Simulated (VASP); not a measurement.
# TiS (P-6m2) in VASP: further runs

The runs below take TiS through single point, relaxation of cell and atoms, with PBE.

All numbers are computed with VASP 6.6.1; they aren't measurements. Logs are shortened: lines on timing, memory, paths and dates and some standing lists are left out, and cuts for length are marked.

### 1 The crystal as given

The structure is hexagonal, space group P-6m2 (No. 187). Conventional cell: a = 3.268 Å, b = 3.268 Å, c = 3.220 Å, α = 90.00°, β = 90.00°, γ = 120.00°. Ti (site symmetry -6m2) has 6 S at 2.48 Å as nearest neighbours. Around S (site symmetry -6m2) lie 6 Ti at 2.48 Å.

The cell comes from a database or a generator and needn't be the stable form of this composition.

### 2 Single point, PBE

Contents of INCAR:

```
ALGO = Normal ; EDIFF = 1E-7
ENCUT = 520 ; GGA = PE
ISIF = 2 ; ISMEAR = 0
LASPH = T ; LCHARG = F
LREAL = F ; LWAVE = F
NBANDS = 16 ; NELM = 80
PREC = Accurate ; SIGMA = 0.1
```

Contents of KPOINTS:

```
k-points
0
Gamma
  15 15 14
```

Contents of POSCAR:

```
TiS
1.0
    3.2676892903      0.0000000000      0.0000000000
   -1.6338446452      2.8299019371      0.0000000000
    0.0000000000      0.0000000000      3.2196235268
Ti S
1 1
Direct
    0.6666666667      0.3333333333      0.0000000000
    0.0000000000      0.0000000000      0.5000000000
```

Potentials or basis: VASP PAW PBE potentials, release 64 (Ti_sv, S).

Run with:

```sh
$ cat potpaw_PBE.64/Ti_sv/POTCAR potpaw_PBE.64/S/POTCAR > POTCAR
$ mpirun -np 1 vasp_std > vasp.out
```

OUTCAR:

```text
EDIFF = 1E-7
   ENCUT = 520
   GGA = PE
   ISIF = 2
   ISMEAR = 0
   LASPH = T
   LREAL = F
   NELM = 80
   PREC = Accurate

 ion  position               nearest neighbor table
   1  0.667  0.333  0.000-   2 2.48   2 2.48   2 2.48   2 2.48   2 2.48   2 2.48
   2  0.000  0.000  0.500-   1 2.48   1 2.48   1 2.48   1 2.48   1 2.48   1 2.48

  LATTYP: Found a hexagonal cell.
 ALAT       =     3.2676892903
 C/A-ratio  =     0.9852905955

  Lattice vectors:

 A1 = (   3.2676892903,   0.0000000000,   0.0000000000)
 A2 = (  -1.6338446452,   2.8299019371,   0.0000000000)
 A3 = (   0.0000000000,   0.0000000000,   3.2196235268)

Analysis of symmetry for initial positions (statically):
=====================================================================
 Subroutine PRICEL returns:
 Original cell was already a primitive cell.

 Routine SETGRP: Setting up the symmetry group for a
 hexagonal supercell.

 Subroutine GETGRP returns: Found 12 space group operations
 (whereof 12 operations were pure point group operations)
 out of a pool of 24 trial point group operations.

The static configuration has the point symmetry D_3h.

Analysis of symmetry for dynamics (positions and initial velocities):
=====================================================================
 Subroutine PRICEL returns:
 Original cell was already a primitive cell.

 Routine SETGRP: Setting up the symmetry group for a
 hexagonal supercell.

 Subroutine GETGRP returns: Found 12 space group operations
 (whereof 12 operations were pure point group operations)
 out of a pool of 24 trial point group operations.

The dynamic configuration has the point symmetry D_3h.

 Subroutine INISYM returns: Found 12 space group operations
 (whereof 12 operations are pure point group operations),
 and found     1 'primitive' translations

----------------------------------------------------------------------------------------

                                     Primitive cell

  volume of cell :      29.7726

  direct lattice vectors                    reciprocal lattice vectors
     3.267689290  0.000000000  0.000000000     0.306026648  0.176684568  0.000000000
    -1.633844645  2.829901937  0.000000000     0.000000000  0.353369135  0.000000000
     0.000000000  0.000000000  3.219623527     0.000000000  0.000000000  0.310595320

  length of vectors
     3.267689290  3.267689290  3.219623527     0.353369135  0.353369135  0.310595320

[... 79 lines left out ...]
   NELM   =     80;   NELMIN=  2; NELMDL= -5     # of ELM steps
   EDIFF  = 0.1E-06   stopping-criterion for ELM
   LREAL  =      F    real-space projection
   EDIFFG = 0.1E-05   stopping-criterion for IOM
   NSW    =      0    number of steps for IOM
   IBRION =     -1    ionic relax: 0-MD 1-quasi-New 2-CG
   NFREE  =      0    steps in history (QN), initial steepest desc. (CG)
   ISIF   =      2    stress and relaxation
   ISYM   =      2    0-nonsym 1-usesym 2-fastsym
   POTIM  = 0.5000    time-step for ionic-motion
   TEBEG  =    0.0;   TEEND  =   0.0 temperature during run
   PSTRESS=    0.0 pullay stress
   NELECT =      18.0000    total number of electrons
   NUPDOWN=      -1.0000    fix difference up-down
   EMIN   =  10.00;   EMAX   =-10.00  energy-range for DOS
   EFERMI =   0.00;   METHOD = LEGACY
   ISMEAR =     0;   SIGMA  =   0.10  broadening in eV -4-tet -1-fermi 0-gaus
   EFERMI_NEDOS =   21; number of points for ismear=-14 and -15
   IALGO  =     38    algorithm
   IMIX   =      4    mixing-type and parameters
     AMIX     =   0.40;   BMIX     =  1.00
     AMIX_MAG =   1.60;   BMIX_MAG =  1.00
  volume/ion in A,a.u.               =      14.89       100.46
  Fermi-wavevector in a.u.,A,eV,Ry     =   1.384288  2.615926 26.072225  1.916254
  Thomas-Fermi vector in A             =   2.508807
   LORBIT       =      0    0 simple, 1 ext, 2 COOP (PROOUT), +10 PAW based schemes
   GGA     = PE    functional components
   LHFCALC =     F    Hartree Fock is set to
   AEXX    =    0.0000 exact exchange contribution
   IVDW    =     0    specifies the selected vdW correction
   LEPSILON=     F    determine dielectric tensor
   LRPA    =     F    only Hartree local field effects (RPA)
 non-spin polarized calculation
 Gauss-broadening in eV      SIGMA  =   0.10
  energy-cutoff  :      520.00
  volume of cell :       29.77
 maximum number of plane-waves:       822
   NGX = 13   NGY = 13   NGZ = 11

 number of electron      17.9999996 magnetization

 Free energy of the ion-electron system (eV)
  ---------------------------------------------------
  ext. energy  EPLUGINS =         0.00000000
  ---------------------------------------------------
  free energy    TOTEN  =       -14.91781897 eV

  energy without entropy =      -14.91630496  energy(sigma->0) =      -14.91706197

 E-fermi :   9.8294     XC(G=0): -11.7254

 val. band max:        9.8271081709   @ k =   0.0667  -0.0000   0.3571
 cond. band min:       9.8455261277   @ k =   0.0667  -0.0000   0.5000
 fundamental gap:      0.0184179567
 Fermi energy:         9.8293762210

 k-point     1 :       0.0000    0.0000    0.0000
  band No.  band energies     occupation
      1     -47.4262      2.00000
      2     -23.7455      2.00000
      3     -23.5708      2.00000
      4     -23.5708      2.00000
      5      -5.9177      2.00000
      6       6.6795      2.00000
[... 433 lines left out ...]
      3     -23.7150      2.00000
      4     -23.6599      2.00000
      5      -4.0756      2.00000
      6       2.8026      2.00000
[... 8 lines left out ...]
     15      18.8296      0.00000
     16      19.9492      0.00000

 [... further k-points ...]

------------------------ aborting loop because EDIFF is reached ----------------------------------------

  FORCE on cell =-STRESS in cart. coord.  units (eV):
  Direction    XX          YY          ZZ          XY          YZ          ZX
  --------------------------------------------------------------------------------------
  -------------------------------------------------------------------------------------
  Total        0.0037150      0.0037150      0.0186997     -0.0000000     -0.0000000      0.0000000
  in kB        0.1999166      0.1999166      1.0063032     -0.0000000     -0.0000000      0.0000000
  external PRESSURE =       0.4687122 kB  Pullay stress =       0.0000000 kB

 VOLUME and BASIS-vectors are now :
 -----------------------------------------------------------------------------
  energy-cutoff  :      520.00
  volume of cell :       29.77
      direct lattice vectors                 reciprocal lattice vectors
     3.267689290  0.000000000  0.000000000     0.306026648  0.176684568  0.000000000
    -1.633844645  2.829901937  0.000000000     0.000000000  0.353369135  0.000000000
     0.000000000  0.000000000  3.219623527     0.000000000  0.000000000  0.310595320

 POSITION                                       TOTAL-FORCE (eV/Angst)
 -----------------------------------------------------------------------------------
      1.63384      0.94330      0.00000         0.000000      0.000000      0.000000
      0.00000      0.00000      1.60981        -0.000000      0.000000      0.000000
 -----------------------------------------------------------------------------------
    total drift:                               -0.000000      0.000000      0.000000

  FREE ENERGIE OF THE ION-ELECTRON SYSTEM (eV)
  ---------------------------------------------------
  free  energy   TOTEN  =       -14.9178189720 eV

  energy  without entropy=      -14.9163049591  energy(sigma->0) =      -14.91706197
```

OSZICAR:

```text
N       E                     dE             d eps       ncg     rms          rms(c)
DAV:   1     0.153197551120E+03    0.15320E+03   -0.93865E+03  6912   0.128E+03
DAV:   2    -0.335331617032E+01   -0.15655E+03   -0.15091E+03  7424   0.349E+02
DAV:   3    -0.163328948110E+02   -0.12980E+02   -0.12866E+02 12872   0.879E+01
DAV:   4    -0.167303424890E+02   -0.39745E+00   -0.39724E+00  7520   0.134E+01
DAV:   5    -0.167413843913E+02   -0.11042E-01   -0.11041E-01 10216   0.205E+00    0.125E+01
DAV:   6    -0.149626912931E+02    0.17787E+01   -0.80114E+00  8440   0.311E+01    0.496E+00
DAV:   7    -0.149248773911E+02    0.37814E-01   -0.43658E-01  7752   0.764E+00    0.351E+00
DAV:   8    -0.149232373775E+02    0.16400E-02   -0.10568E-01  9872   0.288E+00    0.149E+00
DAV:   9    -0.149175343004E+02    0.57031E-02   -0.20786E-02  7536   0.158E+00    0.342E-01
DAV:  10    -0.149179276753E+02   -0.39337E-03   -0.17806E-03  8584   0.366E-01    0.232E-01
DAV:  11    -0.149178190427E+02    0.10863E-03   -0.33210E-04  7424   0.125E-01    0.156E-02
DAV:  12    -0.149178212375E+02   -0.21948E-05   -0.17595E-05  9408   0.413E-02    0.342E-02
DAV:  13    -0.149178189070E+02    0.23304E-05   -0.25648E-06  7896   0.138E-02    0.268E-03
DAV:  14    -0.149178189720E+02   -0.65000E-07   -0.17273E-07  6808   0.390E-03
   1 F= -.14917819E+02 E0= -.14917062E+02  d E =-.151401E-02
```

stdout:

```text
POSCAR found type information on POSCAR TiS
 POSCAR found :  2 types and       2 ions
 scaLAPACK will be used
 LDA part: xc-table for (Slater+PW92), standard interpolation
 POSCAR, INCAR and KPOINTS ok, starting setup
 FFT: planning ... GRIDC
 FFT: planning ... GRID_SOFT
 FFT: planning ... GRID
 WAVECAR not read
 entering main loop
```

Wall time 33 s (1 thread of Intel Xeon Platinum 8559C (Emerald Rapids), shared host); peak memory 0.21 GiB.

What came out:

```yaml
Free_energy: -14.9178 eV
Pressure: 0.0 GPa
Band_gap_on_the_k_mesh: none (metal or under the smearing width)
```

Stress tensor (GPa, compression positive):
```
0.02 0.00 0.00
0.00 0.02 0.00
0.00 0.00 0.10
```

[end of part 1 of 2]
